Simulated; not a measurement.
# O-17 NMR of the central transition in K2ThMo3O12

Cell: a refined structure from the COD, its atoms then relaxed with PBE in this cell.

Space group C2/c (No. 15); a = 17.6490, b = 12.1430, c = 5.3688 Å, β = 105.76°.

```csv
site,Wyckoff,site symmetry,x,y,z
K,8f,1,0.6673,0.8778,0.9229
Th,4e,2,0.5000,0.3716,0.2500
Mo7,4e,2,0.5000,0.1427,0.7500
Mo9,8f,1,0.8430,0.8889,0.6017
O13,8f,1,0.9257,0.9603,0.8485
O17,8f,1,0.4257,0.0601,0.5646
O21,8f,1,0.7746,0.9718,0.3884
O25,8f,1,0.7929,0.7996,0.7501
O29,8f,1,0.4575,0.2271,0.9608
O33,8f,1,0.6093,0.6883,0.6013
```

One atom of each set is listed; the run and its k-mesh use a cell of 36 atoms with edges of 10.71, 10.71, 5.37 Å.

All values are calculated (DFT, PBE, plane waves and PAW, scalar-relativistic, 420 eV cutoff, Γ-centred 2×2×4 k-points, Fermi–Dirac smearing 0.02 eV), not measured.

O-17 has I = 5/2 and Q = -25.58 mb (Pyykkö 2018); at 7.05 T its Larmor frequency is ν₀ = 40.7 MHz. Only the quadrupole interaction is simulated: positions count from each site's isotropic chemical shift, and J coupling is left out, as are shift anisotropy and dipolar coupling, which fast spinning averages.

**Question.** What does the O-17 spectrum (fast magic-angle spinning) show for each site?

**Answer.** 

| site | first shell | C_Q (MHz) | η | P_Q (MHz) | δ_QIS (ppm) | breadth (kHz) |
| --- | --- | --- | --- | --- | --- | --- |
| O13 | 1 Mo at 1.89 Å, 2 Th at 2.45–2.56 Å; also 1 Mo at 2.90 Å | -2.23 | 0.24 | 2.25 | -18.3 | 1.70 |
| O17 | 1 Mo at 1.73 Å; also 2 K at 2.77–2.79 Å | 1.31 | 0.19 | 1.32 | -6.27 | 0.575 |
| O21 | 1 Mo at 1.74 Å; also 2 K at 2.67–2.93 Å, 1 Mo at 2.77 Å | 1.45 | 0.38 | 1.49 | -8.02 | 0.754 |
| O25 | 1 Mo at 1.73 Å; also 2 K at 2.75–2.79 Å | 1.38 | 0.25 | 1.40 | -7.08 | 0.657 |
| O29 | 1 Mo at 1.83 Å, 1 Th at 2.33 Å, angle 136°; also 1 K at 2.76 Å | -2.11 | 0.66 | 2.26 | -18.4 | 1.73 |
| O33 | 1 Mo at 1.81 Å; also 1 Th at 2.39 Å, 1 K at 2.89 Å | -1.85 | 0.94 | 2.11 | -16.1 | 1.45 |

δ_QIS = −(ν_Q²/30ν₀²)[I(I+1) − 3/4](1 + η²/3) × 10⁶ ppm with ν_Q = 3|C_Q|/[2I(2I−1)]; it falls as 1/B₀² in ppm, and the breadth as 1/B₀ in kHz.

At O13 V_zz points along its shortest bond, to Mo (within 9°).

Without spin–orbit coupling the gradients at and beside Th can be off by some per cent, at some sites by more.

Timing: a run of the calculation behind this (36 atoms in its input) took 6.3 min of wall time on one thread of Arm Neoverse V2. The command was `dft run input.yaml --threads 1 --pin off --max-ram 3072MiB --backend cpu --events-out ev --progress --plain --runs-dir out`. The host was shared with other jobs. The program was a development build.
